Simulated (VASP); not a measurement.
Wanted: the native input for a VASP 6.6.1 run.

```yaml
Task: single point
Functional: PBE
Potentials_or_basis: VASP PAW PBE potentials, release 64 (Hf_pv, Te, Ge_d)
Cutoff: 900 eV
k_mesh: 10 × 10 × 5
Occupations: gaussian, width 0.05 eV
Spin: no spin polarisation
Further_INCAR_settings: ADDGRID = False; ALGO = Normal; EDIFF = 1e-08; NBANDS = 39
```

The structure of HfGeTe lies in POSCAR:

```
HfGeTe
1.0
    3.8700000000      0.0000000000      0.0000000000
    0.0000000000      3.8700000000      0.0000000000
    0.0000000000      0.0000000000      8.5000000000
Hf Te Ge
2 2 2
Direct
    0.4999020000     -0.0470640000      0.7518220000
    0.0025500000      0.4991810000      0.2312270000
    0.5154460000      0.0225290000      0.3704300000
   -0.0037870000      0.5220290000      0.6120190000
    0.4710450000      0.5246550000     -0.0058160000
    0.0306440000      0.0130740000      0.0110250000
```

The cell isn't the ideal one: grid = ENCUT=900 k=10x10x5 ISMEAR=0 SIGMA=0.05 PREC=Accurate EDIFF=1e-08 LREAL=False ADDGRID=False LASPH=True; atoms moved at random, drawn with an rms of 0.1 Å.

One way to write it, as run:

INCAR

```
SYSTEM = HfGeTe
ADDGRID = .False.
ALGO = Normal
EDIFF = 1E-8
ENCUT = 900
GGA = PE
ISIF = 2
ISMEAR = 0
LASPH = .True.
LCHARG = .False.
LREAL = .False.
LWAVE = .False.
NBANDS = 39
NELM = 100
PREC = Accurate
SIGMA = 0.05
```

KPOINTS

```
k-points
0
Gamma
  10 10 5
  0 0 0
```

Potentials or basis: VASP PAW PBE potentials, release 64 (Hf_pv, Te, Ge_d).

Command:

```sh
$ cat potpaw_PBE.64/Hf_pv/POTCAR potpaw_PBE.64/Te/POTCAR potpaw_PBE.64/Ge_d/POTCAR > POTCAR
$ mpirun -np 1 vasp_std > vasp.out
```

It gave:

```
Pressure               : 4.7 GPa
Largest force          : 2.161 eV/Å
Band gap on the k mesh : none (metal or under the smearing width)
```

Run time: 29 min on 1 thread of Intel(R) Xeon(R) 6975P-C (Granite Rapids) (shared host), peak memory 2.3 GiB.
